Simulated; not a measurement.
# ²³Na nuclear quadrupole resonance in Na2TiO3

Cell: a computed structure from the Materials Project (it need not be an observed phase), taken as it stands.

Space group C2/c (No. 15); a = 5.3052, b = 9.1938, c = 10.8426 Å, β = 99.64°.

```csv
site,Wyckoff,site symmetry,x,y,z
Na1,8f,1,0.2357,0.0790,0.4995
Na2,4c,-1,0.2500,0.2500,0.0000
Na3,4e,2,0.5000,0.4159,0.2500
Ti9,4e,2,0.5000,0.2491,0.7500
Ti10,4e,2,0.5000,0.0830,0.2500
O13,8f,1,0.1530,0.1030,0.1469
O14,8f,1,0.4112,0.0846,0.8523
O15,8f,1,0.3463,0.2274,0.3519
```

One atom of each set is listed; the run and its k-mesh use a cell of 24 atoms with edges of 5.31, 5.31, 10.84 Å.

The numbers come from a DFT calculation (r2SCAN, plane waves and PAW, scalar-relativistic, 500 eV cutoff, Γ-centred 5×5×2 k-points, Fermi–Dirac smearing 0.02 eV).

²³Na: I = 3/2, Q = 104.0 mb (year-2017 value). Static lattice, zero field.

**Question.** At which frequencies do the ²³Na NQR lines lie?

**Answer.** For I = 3/2 there is one line, ν = (|C_Q|/2)(1 + η²/3)^½.

| site | atoms | V_zz (10²¹ V/m²) | C_Q (MHz) | η | line frequencies (MHz) |
| --- | --- | --- | --- | --- | --- |
| Na1 | 4 | -1.55 | -3.89 | 0.52 | 2.03 |
| Na2 | 2 | -2.35 | -5.91 | 0.23 | 2.98 |
| Na3 | 2 | 0.97 | 2.43 | 0.01 | 1.21 |

Hardware: 1 thread of Arm Neoverse V1 (aarch64; 8 cores open to the job, memory cap 2.5 GiB, no GPU), a shared host with a load of 0.5 a core. Wall time 1.7 min, CPU time 1.8 min, peak memory 1.3 GiB.
